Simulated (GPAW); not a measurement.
Crystal: AlP.

```
P Al
1.0
     0.00000    2.72550    2.72550
     2.72550    0.00000    2.72550
     2.72550    2.72550    0.00000
P Al
1 1
Direct
  0.75000 0.75000 0.75000
  0.00000 0.00000 0.00000
```

Base run:

| Property | Result |
| --- | --- |
| Program | GPAW 26.7.0 |
| Functional | PBE |
| Potentials or basis | GPAW PAW data sets (gpaw-data 1.2.1) |
| Cutoff | 600 eV |
| Basis | pw |
| k mesh | 8 × 8 × 8 |
| Occupations | fermi-dirac, width 0.05 eV |
| Spin | no spin polarisation |

Its results: band gap on the k mesh 1.57 eV, indirect (least direct gap 3.34 eV).

Problem. The run is repeated on the same cell with these changes: functional from PBE to vdW-DF2. What comes out?

Solution. Band gap on the k mesh 1.93 eV, indirect (least direct gap 3.51 eV).

A k mesh can miss the band edges.

Wall time of the runs with 2 atoms in the input: PBE single point, 12 s; vdW-DF2 single point, 14 s. They ran on one thread of Arm Neoverse V1. The times give a sense of scale, and aren't a controlled comparison. The hosts were shared, so the times are rough.
